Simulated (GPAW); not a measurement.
# WC (Qusongite) (P-6m2) in GPAW: further runs

Aim: see how the results for WC (Qusongite) move with the level of theory and the settings. Levels: WC, r2SCAN. Tasks: relaxation of cell and atoms.

Program: GPAW 26.7.0. These are calculated values, not measurements. Logs are shortened: lines on timing, memory, paths and dates and some standing lists are left out, and cuts for length are marked. The log counts tension as positive stress, the text compression.

### 1 Starting point

It takes space group P-6m2 (No. 187, hexagonal). The conventional cell has a = 2.907 Å, b = 2.907 Å, c = 2.837 Å, α = 90.00°, β = 90.00°, γ = 120.00°. W (site symmetry -6m2) is surrounded by 6 C at 2.20 Å. C (site symmetry -6m2) has 6 W at 2.20 Å as nearest neighbours.

### 2 Relaxation of cell and atoms, WC

File run.py:

```python
from ase.filters import FrechetCellFilter
from ase.io import read, write
from ase.optimize import BFGS
from gpaw import GPAW, PW, setup_paths

setup_paths.insert(0, '.')

atoms = read('POSCAR')

calc = GPAW(mode=PW(800),
            xc='WC',
            kpts={'size': (7, 7, 7), 'gamma': True},
            occupations={'name': 'fermi-dirac', 'width': 0.05},
            nbands=19,
            convergence={'density': 1e-06, 'energy': 1e-06, 'eigenstates': 1e-10},
            maxiter=150,
            txt='gpaw.txt')
atoms.calc = calc
opt = BFGS(FrechetCellFilter(atoms), trajectory='relax.traj', logfile='-')
done = opt.run(fmax=0.05, steps=60)
calc.write('gs.gpw')
write('result.traj', atoms)
print('Converged:', done)
print('Cell:', atoms.cell.cellpar().round(4))
print('Volume:', round(atoms.get_volume(), 4))
print(atoms.get_scaled_positions().round(5))
```

File POSCAR:

```
WC
1.0
    2.9065000000      0.0000000000      0.0000000000
   -1.4532500000      2.5171028361      0.0000000000
    0.0000000000      0.0000000000      2.8366000000
W C
1 1
Direct
    0.0000000000      0.0000000000      0.0000000000
    0.6666666667      0.3333333333      0.5000000000
```

Potentials or basis: PAW data sets generated in the run's folder for this functional, pw.

Started as:

```bash
> gpaw-setup -f WC C W
> OMP_NUM_THREADS=1 python run.py
```

gpaw.txt:

```text
__  _  _
 | _ |_)|_||  |
 |__||  | ||/\| - 26.7.0

Input parameters:
  mode=PW(ecut=800.0),
  convergence={'density': 1e-06, 'energy': 1e-06, 'eigenstates': 1e-10},
  kpts=MonkhorstPack(size=(7, 7, 7), gamma=True),
  maxiter=150,
  nbands=19,
  occupations=Occupations(name='fermi-dirac', width=0.05),
  xc=XC(name='WC')

Diagonalizing LCAO Hamiltonian
Converting LCAO to pw mode

           C

       W

Atoms  # Å, Bohr magnetons
|   | symbol |        x |        y |        z |    initial magnetic moments |
|---|--------|----------|----------|----------|-----------------------------|
| 0 |      W | 0.000000 | 0.000000 | 0.000000 | ( 0.0000,  0.0000,  0.0000) |
| 1 |      C | 1.453250 | 0.839034 | 1.418300 | ( 0.0000,  0.0000,  0.0000) |

Unit cell  # Å
| periodic |         x |        y |        z |  lengths |     angles |
|----------|-----------|----------|----------|----------|------------|
|      yes |  2.906500 | 0.000000 | 0.000000 | 2.906500 |  90.000000 |
|      yes | -1.453250 | 2.517103 | 0.000000 | 2.906500 |  90.000000 |
|      yes |  0.000000 | 0.000000 | 2.836600 | 2.836600 | 120.000000 |

Number of symmetries: 12
Symmetry operations  # r_c * U_cc + t_c -> r_c
|    | kind |            matrix            |
|----|------|------------------------------|
|  0 |  σ   |  1, 1, 0,  0,-1, 0,  0, 0, 1 |
|  1 |  C2  |  1, 1, 0,  0,-1, 0,  0, 0,-1 |
|  2 |  E   |  1, 0, 0,  0, 1, 0,  0, 0, 1 |
|  3 |  σ   |  1, 0, 0,  0, 1, 0,  0, 0,-1 |
|  4 |  C3  |  0, 1, 0, -1,-1, 0,  0, 0, 1 |
|  5 |  S3  |  0, 1, 0, -1,-1, 0,  0, 0,-1 |
|  6 |  σ   |  0,-1, 0, -1, 0, 0,  0, 0, 1 |
|  7 |  C2  |  0,-1, 0, -1, 0, 0,  0, 0,-1 |
|  8 |  σ   | -1, 0, 0,  1, 1, 0,  0, 0, 1 |
|  9 |  C2  | -1, 0, 0,  1, 1, 0,  0, 0,-1 |
| 10 |  C3  | -1,-1, 0,  1, 0, 0,  0, 0, 1 |
| 11 |  S3  | -1,-1, 0,  1, 0, 0,  0, 0,-1 |

BZ-sampling:
  Number of BZ points: 343
  Number of IBZ points: 32

  Monkhorst-Pack size: [7, 7, 7]
  Monkhorst-Pack shift: [0, 0, 0]

K-points  # in reciprocal-cell coordinates
|     |                                coordinates |     weight |
|-----|--------------------------------------------|------------|
|   0 | (  0.00000000,   0.00000000,   0.00000000) | 0.00291545 |
|   1 | (  0.00000000,   0.00000000,   0.14285714) | 0.00583090 |
|   2 | (  0.00000000,   0.00000000,   0.28571429) | 0.00583090 |
|   3 | (  0.00000000,   0.00000000,   0.42857143) | 0.00583090 |
|   4 | (  0.14285714,   0.00000000,   0.00000000) | 0.01749271 |
|   5 | (  0.14285714,   0.00000000,   0.14285714) | 0.03498542 |
|   6 | (  0.14285714,   0.00000000,   0.28571429) | 0.03498542 |
|   7 | (  0.14285714,   0.00000000,   0.42857143) | 0.03498542 |
|   8 | (  0.28571429,  -0.14285714,   0.00000000) | 0.01749271 |
|   9 | (  0.28571429,  -0.14285714,   0.14285714) | 0.03498542 |
| ... |                                            |            |
|  31 | (  0.42857143,   0.42857143,   0.42857143) | 0.03498542 |

Plane wave coefficients: 1085
Cutoff: 800.0 eV
[... 136 lines left out ...]
dipole moment: (-4.701394, -9.821307, -10.595111)  # |e|*Ang

Fermi level: 14.105
Eigenvalues  # (at kpt = [0.000, 0.000, 0.000])
| band index |      eig [eV] | occ [0-2] |
|------------|---------------|-----------|
|          0 |       -59.754 |     2.000 |
|          1 |       -24.012 |     2.000 |
|          2 |       -23.887 |     2.000 |
|          3 |       -23.887 |     2.000 |
|          4 |        -0.392 |     2.000 |
|          5 |         9.692 |     2.000 |
[... 9 lines left out ...]
|         15 |        30.791 |     0.000 |
|         16 |        30.791 |     0.000 |
|        ... |               |           |
|         18 |        37.976 |     0.000 |

No gap
No difference between direct/indirect transitions

Stress tensor  # eV/Ang^3
|        x |        y |        z |
|----------|----------|----------|
| 0.011343 | 0.000000 | 0.000000 |
| 0.000000 | 0.011343 | 0.000000 |
| 0.000000 | 0.000000 | 0.017155 |

Forces  # eV/Ang
|       x |       y |       z |
|---------|---------|---------|
| 0.00000 | 0.00000 | 0.00000 |  # W    0
| 0.00000 | 0.00000 | 0.00000 |  # C    1

Interpolating wave functions to new cell

           C

       W

Atoms  # Å, Bohr magnetons
|   | symbol |        x |         y |        z |    initial magnetic moments |
|---|--------|----------|-----------|----------|-----------------------------|
| 0 |      W | 0.000000 | -0.000000 | 0.000000 | ( 0.0000,  0.0000,  0.0000) |
| 1 |      C | 1.452029 |  0.838329 | 1.416498 | ( 0.0000,  0.0000,  0.0000) |

Unit cell  # Å
| periodic |         x |         y |        z |  lengths |     angles |
|----------|-----------|-----------|----------|----------|------------|
|      yes |  2.904058 | -0.000000 | 0.000000 | 2.904058 |  90.000000 |
|      yes | -1.452029 |  2.514988 | 0.000000 | 2.904058 |  90.000000 |
|      yes |  0.000000 |  0.000000 | 2.832996 | 2.832996 | 120.000000 |

Number of symmetries: 12
Symmetry operations  # r_c * U_cc + t_c -> r_c
|    | kind |            matrix            |
|----|------|------------------------------|
|  0 |  σ   |  1, 1, 0,  0,-1, 0,  0, 0, 1 |
|  1 |  C2  |  1, 1, 0,  0,-1, 0,  0, 0,-1 |
|  2 |  E   |  1, 0, 0,  0, 1, 0,  0, 0, 1 |
|  3 |  σ   |  1, 0, 0,  0, 1, 0,  0, 0,-1 |
|  4 |  C3  |  0, 1, 0, -1,-1, 0,  0, 0, 1 |
|  5 |  S3  |  0, 1, 0, -1,-1, 0,  0, 0,-1 |
|  6 |  σ   |  0,-1, 0, -1, 0, 0,  0, 0, 1 |
|  7 |  C2  |  0,-1, 0, -1, 0, 0,  0, 0,-1 |
|  8 |  σ   | -1, 0, 0,  1, 1, 0,  0, 0, 1 |
|  9 |  C2  | -1, 0, 0,  1, 1, 0,  0, 0,-1 |
| 10 |  C3  | -1,-1, 0,  1, 0, 0,  0, 0, 1 |
| 11 |  S3  | -1,-1, 0,  1, 0, 0,  0, 0,-1 |

BZ-sampling:
  Number of BZ points: 343
  Number of IBZ points: 32

  Monkhorst-Pack size: [7, 7, 7]
  Monkhorst-Pack shift: [0, 0, 0]

K-points  # in reciprocal-cell coordinates
|     |                                coordinates |     weight |
|-----|--------------------------------------------|------------|
|   0 | (  0.00000000,   0.00000000,   0.00000000) | 0.00291545 |
|   1 | (  0.00000000,   0.00000000,   0.14285714) | 0.00583090 |
|   2 | (  0.00000000,   0.00000000,   0.28571429) | 0.00583090 |
|   3 | (  0.00000000,   0.00000000,   0.42857143) | 0.00583090 |
|   4 | (  0.14285714,   0.00000000,   0.00000000) | 0.01749271 |
|   5 | (  0.14285714,   0.00000000,   0.14285714) | 0.03498542 |
|   6 | (  0.14285714,   0.00000000,   0.28571429) | 0.03498542 |
|   7 | (  0.14285714,   0.00000000,   0.42857143) | 0.03498542 |
|   8 | (  0.28571429,  -0.14285714,   0.00000000) | 0.01749271 |
|   9 | (  0.28571429,  -0.14285714,   0.14285714) | 0.03498542 |
| ... |                                            |            |
|  31 | (  0.42857143,   0.42857143,   0.42857143) | 0.03498542 |

Plane wave coefficients: 1081
Cutoff: 800.0 eV
[... 134 lines left out ...]
dipole moment: (-4.696300, -9.813473, -10.581445)  # |e|*Ang

Fermi level: 14.157
Eigenvalues  # (at kpt = [0.000, 0.000, 0.000])
| band index |      eig [eV] | occ [0-2] |
|------------|---------------|-----------|
|          0 |       -59.696 |     2.000 |
|          1 |       -23.953 |     2.000 |
|          2 |       -23.829 |     2.000 |
|          3 |       -23.829 |     2.000 |
|          4 |        -0.363 |     2.000 |
|          5 |         9.727 |     2.000 |
[... 9 lines left out ...]
|         15 |        30.867 |     0.000 |
|         16 |        30.867 |     0.000 |
|        ... |               |           |
|         18 |        38.061 |     0.000 |

No gap
No difference between direct/indirect transitions

Stress tensor  # eV/Ang^3
|        x |        y |        z |
|----------|----------|----------|
| 0.004826 | 0.000000 | 0.000000 |
| 0.000000 | 0.004826 | 0.000000 |
| 0.000000 | 0.000000 | 0.007551 |

Forces  # eV/Ang
|       x |        y |       z |
|---------|----------|---------|
| 0.00000 | -0.00000 | 0.00000 |  # W    0
| 0.00000 |  0.00000 | 0.00000 |  # C    1

Interpolating wave functions to new cell

           C

       W

Atoms  # Å, Bohr magnetons
|   | symbol |        x |         y |        z |    initial magnetic moments |
|---|--------|----------|-----------|----------|-----------------------------|
| 0 |      W | 0.000000 | -0.000000 | 0.000000 | ( 0.0000,  0.0000,  0.0000) |
| 1 |      C | 1.451117 |  0.837803 | 1.415107 | ( 0.0000,  0.0000,  0.0000) |

Unit cell  # Å
| periodic |         x |         y |         z |  lengths |     angles |
|----------|-----------|-----------|-----------|----------|------------|
|      yes |  2.902234 | -0.000000 | -0.000000 | 2.902234 |  90.000000 |
|      yes | -1.451117 |  2.513409 | -0.000000 | 2.902234 |  90.000000 |
|      yes | -0.000000 | -0.000000 |  2.830213 | 2.830213 | 120.000000 |

Number of symmetries: 12
Symmetry operations  # r_c * U_cc + t_c -> r_c
|    | kind |            matrix            |
|----|------|------------------------------|
|  0 |  σ   |  1, 1, 0,  0,-1, 0,  0, 0, 1 |
|  1 |  C2  |  1, 1, 0,  0,-1, 0,  0, 0,-1 |
|  2 |  E   |  1, 0, 0,  0, 1, 0,  0, 0, 1 |
|  3 |  σ   |  1, 0, 0,  0, 1, 0,  0, 0,-1 |
|  4 |  C3  |  0, 1, 0, -1,-1, 0,  0, 0, 1 |
|  5 |  S3  |  0, 1, 0, -1,-1, 0,  0, 0,-1 |
|  6 |  σ   |  0,-1, 0, -1, 0, 0,  0, 0, 1 |
|  7 |  C2  |  0,-1, 0, -1, 0, 0,  0, 0,-1 |
|  8 |  σ   | -1, 0, 0,  1, 1, 0,  0, 0, 1 |
|  9 |  C2  | -1, 0, 0,  1, 1, 0,  0, 0,-1 |
| 10 |  C3  | -1,-1, 0,  1, 0, 0,  0, 0, 1 |
| 11 |  S3  | -1,-1, 0,  1, 0, 0,  0, 0,-1 |

BZ-sampling:
  Number of BZ points: 343
  Number of IBZ points: 32

  Monkhorst-Pack size: [7, 7, 7]
  Monkhorst-Pack shift: [0, 0, 0]

K-points  # in reciprocal-cell coordinates
|     |                                coordinates |     weight |
|-----|--------------------------------------------|------------|
|   0 | (  0.00000000,   0.00000000,   0.00000000) | 0.00291545 |
|   1 | (  0.00000000,   0.00000000,   0.14285714) | 0.00583090 |
|   2 | (  0.00000000,   0.00000000,   0.28571429) | 0.00583090 |
|   3 | (  0.00000000,   0.00000000,   0.42857143) | 0.00583090 |
|   4 | (  0.14285714,   0.00000000,   0.00000000) | 0.01749271 |
|   5 | (  0.14285714,   0.00000000,   0.14285714) | 0.03498542 |
|   6 | (  0.14285714,   0.00000000,   0.28571429) | 0.03498542 |
|   7 | (  0.14285714,   0.00000000,   0.42857143) | 0.03498542 |
|   8 | (  0.28571429,  -0.14285714,   0.00000000) | 0.01749271 |
|   9 | (  0.28571429,  -0.14285714,   0.14285714) | 0.03498542 |
| ... |                                            |            |
|  31 | (  0.42857143,   0.42857143,   0.42857143) | 0.03498542 |

Plane wave coefficients: 1077
Cutoff: 800.0 eV
[... 134 lines left out ...]
dipole moment: (-4.692516, -9.807607, -10.570893)  # |e|*Ang

Fermi level: 14.196
Eigenvalues  # (at kpt = [0.000, 0.000, 0.000])
| band index |      eig [eV] | occ [0-2] |
|------------|---------------|-----------|
|          0 |       -59.652 |     2.000 |
|          1 |       -23.909 |     2.000 |
|          2 |       -23.785 |     2.000 |
|          3 |       -23.785 |     2.000 |
|          4 |        -0.341 |     2.000 |
|          5 |         9.753 |     2.000 |
[... 9 lines left out ...]
|         15 |        30.925 |     0.000 |
|         16 |        30.925 |     0.000 |
|        ... |               |           |
|         18 |        38.126 |     0.000 |

No gap
No difference between direct/indirect transitions

Stress tensor  # eV/Ang^3
|         x |         y |        z |
|-----------|-----------|----------|
| -0.000137 |  0.000000 | 0.000000 |
|  0.000000 | -0.000137 | 0.000000 |
|  0.000000 |  0.000000 | 0.000097 |

Forces  # eV/Ang
|        x |       y |       z |
|----------|---------|---------|
| -0.00000 | 0.00000 | 0.00000 |  # W    0
|  0.00000 | 0.00000 | 0.00000 |  # C    1

# Writing to gs.gpw (mode='')
```

Run time: 22 s. Hardware: 1 thread of INTEL XEON PLATINUM 8581C at 2.10GHz (Emerald Rapids), shared host; peak memory 0.19 GiB.

What came out:

| Property | Result |
| --- | --- |
| Free energy | -22.3539 eV |
| Relaxed volume | 10.32 Å³/atom |
| Relaxed cell | a = 2.902 Å, b = 2.902 Å, c = 2.830 Å, α = 90.00°, β = 90.00°, γ = 120.00° |
| Space group after relaxing (to 0.05 Å) | P-6m2 (No. 187) |
| Energy gained by relaxing | 0.3 meV/atom |
| Ionic steps | 3 |
| Pressure after relaxing | 0.0 GPa |
| Band gap on the k mesh | none (metal or under the smearing width) |

Step by step:
```csv
step,energy change (eV),largest force (eV/Å),pressure (GPa),volume (Å³)
1,0.0000,0.0000,-2.13,20.75
2,-0.0005,0.0000,-0.92,20.69
3,-0.0006,0.0000,0.01,20.64
```

Final structure:
```
CELL_PARAMETERS angstrom
2.90223 0.00000 0.00000
-1.45112 2.51341 0.00000
0.00000 0.00000 2.83021
ATOMIC_POSITIONS crystal
W 0.00000 0.00000 0.00000
C 0.66667 0.33333 0.50000
```

Levels at points of the mesh, in eV from the Fermi level:
```csv
k point,band 7,band 8,band 9,band 10,band 11,band 12
"(0.00, 0.00, 0.00)",-3.46,-3.46,0.00,3.13,3.13,5.55
```

Caveat: the real-space grid changes only in steps as the cell moves. The run has no spin-orbit coupling, so splittings on W are missing.

[end of part 1 of 2]
